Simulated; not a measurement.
# Sensitivity of the gradients in TlF to the input

Cell: an entry of the Crystallography Open Database (COD), ions relaxed with PBE at fixed cell.

```
CELL_PARAMETERS angstrom
6.09556 0.00000 0.00000
0.00000 5.48860 0.00000
0.00000 0.00000 5.18300
ATOMIC_POSITIONS crystal
Tl 0.25793 0.01119 0.25000
Tl 0.74207 0.98881 0.75000
Tl 0.25793 0.48881 0.75000
Tl 0.74207 0.51119 0.25000
F 0.85248 0.05989 0.25000
F 0.14752 0.94011 0.75000
F 0.85248 0.44011 0.75000
F 0.14752 0.55989 0.25000
```

Atoms are numbered from 1 in the order listed; like atoms form one site, named after its first atom.

Reference run. Level of theory: DFT, PBE, plane waves and PAW, scalar-relativistic, 420 eV cutoff, Γ-centred 3×4×4 k-points, Fermi–Dirac smearing 0.02 eV.

Task: The input is changed as follows: `hamiltonian.pseudopotentials`: {kind: paw} → {kind: paw_fr}; `magnetization`: not typed → {noncollinear: true, spin_orbit: true}; `scf.mixing.algorithm`: not typed → msr1; `scf.mixing.beta`: not typed → 0.2. What happens to V_zz (10²¹ V/m²) and η?

Result: 

| site | atom | V_zz reference | η reference | V_zz changed | η changed |
| --- | --- | --- | --- | --- | --- |
| Tl | 1 | -10.96 | 0.16 | -11.33 | 0.16 |
| F | 5 | 1.36 | 0.46 | 1.46 | 0.47 |

The largest change of V_zz is on Tl, from -10.96 to -11.33. In per cent, |V_zz| changes by +3 on Tl, +7 on F (all sites that start above 0.5).

On the reference run: Spin–orbit coupling is left out, which by the program's warning shifts gradients at and beside heavy atoms such as Tl by some per cent, and by up to a factor of two.

Cost: of two timed runs behind this (inputs of 8 atoms), the shorter took 36 s of wall time and the longer 99 s, on one thread of Arm Neoverse V1. Launch command: `dft run input.yaml --threads 1 --pin off --max-ram 3072MiB --backend cpu --events-out ev --progress --plain --runs-dir out`. The hosts were shared with other jobs. The program was a development build.
